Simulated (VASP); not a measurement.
The system is TiB.

```
Ti B
1.0
     0.00000    2.10100    2.10100
     2.10100    0.00000    2.10100
     2.10100    2.10100    0.00000
Ti B
1 1
Direct
  0.75000 0.75000 0.75000
  0.00000 0.00000 0.00000
```

* Program: VASP 6.6.1
* Task: relaxation of cell and atoms
* Functional: PBE
* Potentials or basis: VASP PAW PBE potentials, release 64 (Ti_sv, B)
* Cutoff: 520 eV
* k mesh: 18 × 18 × 18
* Occupations: gaussian, width 0.1 eV
* Spin: no spin polarisation

At the start: pressure 119.5 GPa; volume 9.27 Å³/atom.

**Question.** Where does the relaxation end?

**Answer.** Over 21 steps the energy falls by 1528.2 meV/atom and the volume is 15.17 Å³/atom (+63.5 %); space group F-43m (No. 216, to 0.05 Å).

The path:
```csv
step,energy change (eV),largest force (eV/Å),pressure (GPa),volume (Å³)
1,0.0000,0.0000,119.55,18.55
2,-1.9647,0.0000,-19.06,44.02
3,-3.0558,0.0000,-0.78,30.57
4,-3.0563,0.0000,0.19,30.29
5,-3.0563,0.0000,0.18,30.29
6,-3.0563,0.0000,0.18,30.29
7,-3.0563,0.0000,0.18,30.29
8,-3.0563,0.0000,0.18,30.29
9,-3.0563,0.0000,0.18,30.29
10,-3.0563,0.0000,0.18,30.29
11,-3.0563,0.0000,0.18,30.29
12,-3.0563,0.0000,0.18,30.29
13,-3.0563,0.0000,0.18,30.29
14,-3.0563,0.0000,0.18,30.29
15,-3.0563,0.0000,0.17,30.29
16,-3.0563,0.0000,0.17,30.29
17,-3.0563,0.0000,0.15,30.29
18,-3.0563,0.0000,0.19,30.30
19,-3.0563,0.0000,0.17,30.30
20,-3.0563,0.0000,0.15,30.31
21,-3.0563,0.0000,0.04,30.33
```

Final structure:
```
CELL_PARAMETERS angstrom
0.00000 2.47535 2.47535
2.47535 0.00000 2.47535
2.47535 2.47535 0.00000
ATOMIC_POSITIONS crystal
Ti 0.75000 0.75000 0.75000
B 0.00000 0.00000 0.00000
```

Caveat: the volume moved by over 15 % at a fixed basis, so the end points are rough; the volume moved by +64 % from the deposited cell, more than functionals usually miss.

Time and hardware: the PBE cell relaxation behind this (2 atoms in its input) needed 98 s on one MPI rank of Intel Xeon 6975P-C (Granite Rapids). The command was `mpirun -np 1 vasp_std > vasp.out`. The host was shared, so the time is rough.
